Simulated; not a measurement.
The system is TiAu.

```
Au Ti
1.0
     3.33856    0.00000    0.00000
     0.00000    3.33856    0.00000
     0.00000    0.00000    3.33856
Au Ti
1 1
Direct
  0.00000 0.00000 0.00000
  0.50000 0.50000 0.50000
```

Measurements of this composition are mostly on another form, of space group No. 51.

The cell isn't the ideal one: volume scaled by 1.08.

| Quantity | Value |
| --- | --- |
| Program | unnamed code |
| Task | relaxation of cell and atoms |
| Functional | PBEsol |
| Dispersion | D4 |
| Potentials or basis | all-electron LAPW, relativistic spinors |
| Basis error allowed | 0.001 eV/atom |
| k mesh | 6 × 6 × 6 |
| Occupations | fermi-dirac, width 0.05 eV |
| Spin | spin-orbit coupling, no magnetisation |

At the start: volume 18.61 Å³/atom.

Problem. Where does the relaxation end?

Solution. Over 5 steps the energy falls by 129.0 meV/atom and the volume is 16.35 Å³/atom (-12.1 %); space group Pm-3m (No. 221, to 0.05 Å).

The path:
| step | energy change (eV) | largest force (eV/Å) | volume (Å³) |
| --- | --- | --- | --- |
| 1 | 0.0000 | 0.0000 | 37.21 |
| 2 | -0.2507 | 0.0000 | 32.03 |
| 3 | -0.2576 | 0.0000 | 32.87 |
| 4 | -0.2581 | 0.0000 | 32.69 |
| 5 | -0.2581 | 0.0000 | 32.69 |

Final structure:
```xyz
2
Lattice="3.1975 0.0000 0.0000 0.0000 3.1975 0.0000 0.0000 0.0000 3.1975" Properties=species:S:1:pos:R:3 pbc="T T T"
Au    0.0000    0.0000    0.0000
Ti    1.5988    1.5988    1.5988
```

Caveat: the k mesh is thin for a metal, which can move the energy by tens of meV per atom.

The PBEsol+D4 cell relaxation with spin-orbit coupling behind this (2 atoms in its input) needed 4.3 min of wall time on one thread of Intel Xeon at 2.7 GHz, with a peak memory of 0.54 GiB. The command was `dft run input.yaml --threads 1 --pin off --max-ram 3072MiB --backend cpu --events-out ev --progress --plain --runs-dir out`. The host was shared, and the program was a development build.
